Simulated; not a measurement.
## LaSi2Ir2, relaxation

The input file (plane waves):

```yaml
crystal:
  lattice:
    - [0.0, 4.084664, 0.0]
    - [4.084664, 0.0, 0.0]
    - [2.042332, 2.042332, -5.112315]
  atoms:
    - { symbol: Si, position: [0.373, 0.373, 0.254] }
    - { symbol: Si, position: [0.627, 0.627, 0.746] }
    - { symbol: Ir, position: [0.75, 0.25, 0.5] }
    - { symbol: Ir, position: [0.25, 0.75, 0.5] }
    - { symbol: La, position: [0.0, 0.0, 0.0] }
  symmetry: { tolerance: 0.0003 }
kpoints:
  mp_grid: { grid: [7, 7, 7], shift: [0, 0, 0] }
magnetization:
  spin_polarized: false
scf:
  occupations: { method: fermi_dirac }
  lower_state_search: "off"
hamiltonian:
  pseudopotentials: { kind: paw }
  xc: pbe
basis:
  ecutwfc: 420
  fft_grid_basis: typed
relax:
  max_steps: 40
  cell: { p_target: 0.0 }
  f_tol: 0.03
output:
  forces: true
  stress: true
  eigenvalues: true
  bader: true
  populations: true
  elf: true
  write_potential: true
  volumetric_format: npy
  dos:
    e_range: [-12, 8]
    de: 0.05
    projected: { site_lists: { Ir: [Ir], La: [La], Si: [Si] } }
  write_density: true
checkpoint:
  read: saved_state
```

Launch command:

```bash
dft run input.yaml --threads 2 --pin off --max-ram 3584MiB --backend cpu --events-out ev --progress --plain --runs-dir out
```

Origin of the cell: a database entry, scaled a little.

The smearing width isn't typed, so it takes its default of 0.1 eV.

The saved state is a converged single point of the same cell.

Output (shortened):

```
La: projections on atomic orbitals take those of the free atom [Kr 4d10] 4f0 5s2 5p6 5d1 6s2, of charge +0.00 (hamiltonian.pseudopotentials.projection_atoms); the dataset's partial waves leav […]
Pseudopotentials: kind: paw
Pseudopotential: Si, paw, valence charge 4, recommended cutoff 420 eV (normal), Si.paw
Pseudopotential: Ir, paw, valence charge 17, recommended cutoff 420 eV (normal), Ir.paw
Pseudopotential: La, paw, valence charge 11, recommended cutoff 420 eV (normal), La.paw
Functional definition: PBE
  exchange = pbe_x(kappa = kappa, mu = beta*pi^2/3)
  correlation = pbe_c(beta = beta)
Crystal: 5 atoms, lattice volume = 85.296 Å³
Basis set: ecut = 420 eV, 1677 PW (Γ), exchange–correlation on 60×60×80 points (8 copies of the dense FFT grid, shifted against one another)
Bands: 32, of which v1, the nominal top of the filled ones, is band 27 counted from 1 (26 counted from 0)
[… 10 lines left out …]
Initial density: read from a saved state, or passed on in memory by an earlier SCF of this step, an earlier step, the calling program or the single point that the run made first
Functional: x = pbe(κ = 0.804, μ = 0.219515), c = pbe(β = 0.066725)
SCF iter   1: F=—  HF=-31397.456493 eV  Δρ=8.31e-4  dr2=9.69e-4
SCF iter   2: F=—  HF=-31397.456509 eV  Δρ=4.82e-4  dr2=4.15e-4
SCF iter   3: F=—  HF=-31397.456452 eV  Δρ=8.51e-5  dr2=9.82e-6
SCF iter   4: F=—  HF=-31397.456461 eV  Δρ=3.42e-5  dr2=1.16e-6
SCF iter   5: F=—  HF=-31397.456461 eV  Δρ=1.06e-5  dr2=1.74e-7
SCF iter   6: F=-31397.456461 eV  HF=-31397.456461 eV  Δρ=3.09e-6  dr2=1.22e-8
relax step   1: F+E_penalty+E_count = -31397.456461 eV  Δ(F+E_penalty+E_count) = +0.000e0 eV  max|allowed force component| = 3.441e-1 eV/Å  Δτ_max = 0.0000 Å  P = +7.744 GPa  Ω = 85.296 Å³  ( […]
relax step   2: F+E_penalty+E_count = -31397.501637 eV  Δ(F+E_penalty+E_count) = -4.518e-2 eV  max|allowed force component| = 1.007e-1 eV/Å  Δτ_max = 0.0238 Å  P = -3.783 GPa  Ω = 91.270 Å³ […]
relax step   3: F+E_penalty+E_count = -31397.537481 eV  Δ(F+E_penalty+E_count) = -3.584e-2 eV  max|allowed force component| = 2.909e-3 eV/Å  Δτ_max = 0.0158 Å  P = -0.338 GPa  Ω = 89.158 Å³ […]
relax step   4: F+E_penalty+E_count = -31397.537873 eV  Δ(F+E_penalty+E_count) = -3.915e-4 eV  max|allowed force component| = 1.985e-2 eV/Å  Δτ_max = 0.0012 Å  P = +0.039 GPa  Ω = 88.929 Å³ […]
relax step   5: F+E_penalty+E_count = -31397.537906 eV  Δ(F+E_penalty+E_count) = -3.300e-5 eV  max|allowed force component| = 1.203e-2 eV/Å  Δτ_max = 0.0008 Å  P = +0.031 GPa  Ω = 88.915 Å³ […]
relax step   6: F+E_penalty+E_count = -31397.538781 eV  Δ(F+E_penalty+E_count) = -8.758e-4 eV  max|allowed force component| = 1.182e-2 eV/Å  Δτ_max = 0.0000 Å  P = +0.028 GPa  Ω = 88.915 Å³  stress off target by 3.67e-2 GPa […]
SCF 6 converged in 9 iterations: F = -31397.538781 eV  dr2 = 8.52e-17
basis re-selected at this cell: Δ(F+E_penalty+E_count) = -8.758e-4 eV, ΔP = -0.003 GPa vs the last step (what re-selecting the basis moved, of the pressure what is left beyond the Pulay corre […]
SCF converged after 9 iterations
Free energy (F): -31397.538781 eV
Harris-Foulkes:  -31397.538781 eV  (|F-HF|=1.09e-11)
Internal energy: -31397.470670 eV  (E = F + TS)
E sigma→0 (E₀):  -31397.504726 eV
Entropy (-TS):   -0.068111 eV (-13.622 meV/atom)
Fermi energy:    16.058125 eV
--- Per-component energies (eV) ---
  E_band       = -391.771192
  E_kinetic    = 1526.388256
  E_local      = -4344.445805  (includes V_loc(G=0)·N_el)
  E_nonlocal   = 290.400326
  E_hartree    = 1757.807939
  E_xc         = -789.783871
  E_vxc        = -846.796737  (∫ρ·V_xc dr)
  E_paw        = -24889.061562  (= ΣΔE_a)
  E_vpaw       = -532.933240  (= ΣTr[D̂ρ^β])
  E_aug_tail   = 0.000128  (compensation charges beyond the density's cutoff)
  E_ewald      = -4948.776082
  E_smearing   = -0.068111  (= −TS)
  Σ components = -31397.538781   (vs F -31397.538781, Δ=0.00e0)
--- Forces (eV/Å), atoms counted from 1 ---
  atom   1  Si     0.000000     0.000000     0.011819
  atom   2  Si     0.000000     0.000000    -0.011819
  atom   3  Ir     0.000000     0.000000     0.000000
  atom   4  Ir     0.000000     0.000000     0.000000
  atom   5  La     0.000000     0.000000     0.000000
  max |Σ_I F_I| component: 0.0 eV/Å
--- Stress (GPa, compression-positive) ---
        0.036736       0.000000       0.000000
        0.000000       0.036736       0.000000
        0.000000       0.000000       0.010212
  P = ⅓ Tr σ = 0.0279 GPa (0.279 kbar)
--- Relaxed structure (5 steps of the walk, 5 accepted, 1 SCFs on fresh bases) ---
  F+E_penalty+E_count = -31397.538781 eV   max|allowed force component| = 1.182e-2 eV/Å   (the final SCF, on the basis selected at the relaxed cell)
  cell:  # Å, volume = 88.9153 Å³
    - [0.0, 4.141242, 0.0]
    - [4.141242, 0.0, 0.0]
    - [2.070621, 2.070621, -5.184602]
  atoms:
    - { symbol: Si, position: [0.372415, 0.372415, 0.255169] }
    - { symbol: Si, position: [0.627585, 0.627585, 0.744831] }
    - { symbol: Ir, position: [0.75, 0.25, 0.5] }
    - { symbol: Ir, position: [0.25, 0.75, 0.5] }
    - { symbol: La, position: [0.0, 0.0, -1.357e-19] }
--- Löwdin populations: 5 sites ---
  site symbol       q [e]
     0     Si      4.1348
     1     Si      4.1348
     2     Ir     16.6290
     3     Ir     16.6290
     4     La     10.9916
  spilling = 0.009072 (of n_electrons = 53.000000)
--- Bader charges: 5 sites ---
  site symbol  charge [e]  shift [e]
     0     Si      0.5416     0.0127
     1     Si      0.5416     0.0127
     2     Ir     -1.2880     0.0127
     3     Ir     -1.2880     0.0127
     4     La      1.4928     0.0000
  estimated error of the sums over rays = 9.4e-4 e
```

Before:

Space group I4/mmm (No. 139); the run's cell has a = 4.085 Å, b = 4.085 Å, c = 5.872 Å, α = 69.65°, β = 69.65°, γ = 90.00°. Shortest distances: Ir–Si 2.40 Å, Si–Si 2.60 Å, Ir–Ir 2.89 Å, La–Si 3.17 Å, Ir–La 3.27 Å.

The relaxed structure.

Space group I4/mmm (No. 139); the run's cell has a = 4.141 Å, b = 4.141 Å, c = 5.954 Å, α = 69.65°, β = 69.65°, γ = 90.00°. Shortest distances: Ir–Si 2.43 Å, Si–Si 2.65 Å, Ir–Ir 2.93 Å, La–Si 3.21 Å, Ir–La 3.32 Å.

```
Free energy lowered by                                                                 : 16.5 meV/atom
Volume change                                                                          : 4.24 %
Final pressure                                                                         : 0.03 GPa
Relaxation steps listed                                                                : 6
Formation energy (elements under the same functional, gases as molecules, uncorrected) : -1.033 eV/atom
```

Caveats: no moments, though an odd count or open d shells may carry them; no spin-orbit coupling, though heavy elements are present; the relaxation held the start's symmetry, so the end may be a saddle point.

Time: 43 s on 2 threads of Arm Neoverse V2, with other jobs on the host, peak memory 0.46 GiB, from a saved density.
